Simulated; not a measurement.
# K2PbS2O8 — electrostatic potentials at the O nuclei

Cell: a Materials Project structure (computed, not necessarily an observed phase), taken as it stands.

```cif
data_K2PbS2O8
_symmetry_space_group_name_H-M 'R-3m:H'
_symmetry_Int_Tables_number 166
_cell_length_a 5.5934
_cell_length_b 5.5934
_cell_length_c 21.2514
_cell_angle_alpha 90.000
_cell_angle_beta 90.000
_cell_angle_gamma 120.000
loop_
_atom_site_label
_atom_site_type_symbol
_atom_site_symmetry_multiplicity
_atom_site_Wyckoff_symbol
_atom_site_fract_x
_atom_site_fract_y
_atom_site_fract_z
K K 6 c 0.0000 0.0000 0.7963
Pb Pb 3 a 0.0000 0.0000 0.0000
S S 6 c 0.0000 0.0000 0.5991
O6 O 18 h 0.1458 0.2917 0.5749
O11 O 6 c 0.0000 0.0000 0.3313
```

One atom of each set is listed; the run and its k-mesh use a cell of 13 atoms with edges of 7.79, 7.79, 7.79 Å.

All values are calculated (DFT, PBE, plane waves and PAW (field gradients read without the response of the frozen cores, which leaves them typically 4 to 6 % off), scalar-relativistic, 420 eV cutoff, Γ-centred 5×5×5 k-points, Fermi–Dirac smearing 0.02 eV), not measured.

The potential at a nucleus is that of all electrons and the other nuclei. A higher potential binds the core electrons more strongly, so differences between sites of one element are the initial-state part of core-level shifts.

Task: Rank the O sites by the potential at the nucleus, lowest first, and give each against the lowest.
A. O6: 1 S at 1.50 Å; also 1 Pb at 2.67 Å, 3 K at 2.92–2.99 Å
B. O11: 1 S at 1.48 Å; also 1 K at 2.71 Å, 3 Pb at 3.23 Å

Result: B (0.00 V), A (0.23 V).

The run behind this (13 atoms in its input) needed 9 s of wall time on one thread of AMD EPYC 9R14 (Zen 4), with a peak memory of 0.62 GiB. The command was `dft run input.yaml --threads 1 --pin off --max-ram 3072MiB --backend cpu --events-out ev --progress --plain --runs-dir out`. The host was shared with other jobs. The program was a development build.
